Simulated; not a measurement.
The system is LiHPd.

```
Pd Li H
1.0
     2.77947    0.00000    0.00000
     0.00000    2.77947    0.00000
     0.00000    0.00000    3.90432
Pd Li H
1 1 1
Cartesian
  0.0000 0.0000 0.0000
  1.3897 1.3897 1.9522
  1.3897 1.3897 0.0000
```

The cell comes from a database or a generator and needn't be the stable form of this composition.

```yaml
Program: an electronic-structure code
Task: single point
Functional: PBE
Potentials_or_basis: built-in PAW
Cutoff: "420 eV (not typed: the program's choice for these potentials)"
k_mesh: 10 × 10 × 7
Occupations: fermi-dirac, width 0.05 eV
Spin: no spin polarisation
```

On this cell: pressure 2.2 GPa; largest force under 0.003 eV/Å; band gap on the k mesh none (metal or under the smearing width).

The same run follows on a disturbed copy (atoms moved at random, drawn with an rms of 0.05 Å):

```
CELL_PARAMETERS angstrom
2.77947 0.00000 0.00000
0.00000 2.77947 0.00000
0.00000 0.00000 3.90432
ATOMIC_POSITIONS crystal
Pd 0.98914 0.01365 0.99681
Li 0.50689 0.50730 0.49714
H 0.51449 0.51445 0.99723
```

Q: What changes?

A: The energy (extrapolated to zero smearing) moves by +1.3 meV/atom; pressure 2.4 GPa; largest force 0.129 eV/Å; band gap on the k mesh none (metal or under the smearing width).

Forces in eV/Å, atoms in the order of the input:
```
Pd   0.127 -0.021  0.005
Li  -0.064  0.022 -0.002
H   -0.063 -0.002 -0.003
```

Stress tensor (GPa, compression positive):
```
2.51 0.00 0.00
0.00 2.57 0.00
0.00 0.00 1.98
```

Of two timed runs behind this (PBE single point; inputs of 3 atoms), the shorter needed 5.7 s of wall time and the longer 7.5 s, on 2 threads of Intel Xeon at 2.7 GHz. Launch command: `dft run input.yaml --threads 2 --pin off --max-ram 5120MiB --backend cpu --events-out ev --progress --plain --runs-dir out`. The hosts were shared, and the program was a development build.
